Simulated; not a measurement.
Clean, relaxed (001) surface of Si2W, space group I4/mmm (No. 139) (top face towards +c; atoms held fixed, by place in the list: 1, 2, 3):

```
CELL_PARAMETERS angstrom
3.20250 0.00000 0.00000
0.00000 3.20250 0.00000
0.00000 0.00000 23.49489
ATOMIC_POSITIONS crystal
Si 0.00000 0.00000 0.36178
W 0.50000 0.50000 0.41684
Si 0.00000 0.00000 0.47189
Si 0.50000 0.50000 0.52567
W 0.00000 0.00000 0.58039
Si 0.50000 0.50000 0.63389
```

The calculation used DFT PBEsol, scalar-relativistic, plane waves, PAW. Cutoff 420 eV; k points 9×9×1 on the computed 6-atom cell (Γ-centred); Gaussian smearing, width 0.10 eV; no spin polarisation. The cell repeats along c with a dipole correction in the vacuum.

C (atom) is adsorbed on the top face, one adsorbate per 10.3 Å², and relaxed from 3 starting sites (fractions of a and b). The adsorption energy is E(slab + adsorbate) − E(slab) − E(free adsorbate, spin-polarised where open-shell). Heights count from the highest slab atom after relaxation. Δφ is the top face's. Δp counts per cell along +c. Bonded neighbours lie within 1.25 times the sum of covalent radii (1.35 for H) and, on that scale, within 12 % of the closest. With the adsorbate the cell is lengthened along c to keep the vacuum.

```tsv
start	ends at	E_ads (eV)	height (Å)	shortest contact	Δφ (eV)	Δp (e·Å)
top (Si) at (0.50, 0.50)	(0.50, 0.50), 1 bonded neighbour (Si)	-3.62	1.84	C–Si 1.84 Å	+3.09	-0.178
bridge (Si-Si) at (0.00, 0.50)	(0.00, 0.50), 2 bonded neighbours (Si)	-7.35	0.55	C–Si 1.69 Å	+0.84	-0.052
hollow (over W) at (0.00, 0.00)	(0.00, 0.00), 1 bonded neighbour (W), largest slab move 0.7 Å	-5.94	0.15	C–W 2.00 Å	+0.98	-0.060
```

Among the sites tried, the lowest end comes from the bridge (Si-Si) at (0.00, 0.50) start; other sites may lie lower.

Each end is the local minimum or symmetric point that its start leads to. The slab is only 6.5 Å thick, so the energies aren't converged with thickness.

The adsorbed runs have no spin polarisation, so weakly bound open-shell ends lie too high.

Wall-clock times, where recorded: PBEsol relaxation (4 runs, 6 to 7 atoms), 24 to 90 s each on one thread; PBEsol single point, 86 s on 4 threads; PBEsol cell relaxation (3 atoms), 1.7 min on one thread. They ran on various Intel Xeon processors (where recorded). Launch command of the longest: `dft run input.yaml --threads 1 --pin off --max-ram 2560MiB --backend cpu --events-out ev --progress --plain --runs-dir out`. Each time covers all that its run computed. Some hosts were shared with other jobs. The program was a development build.
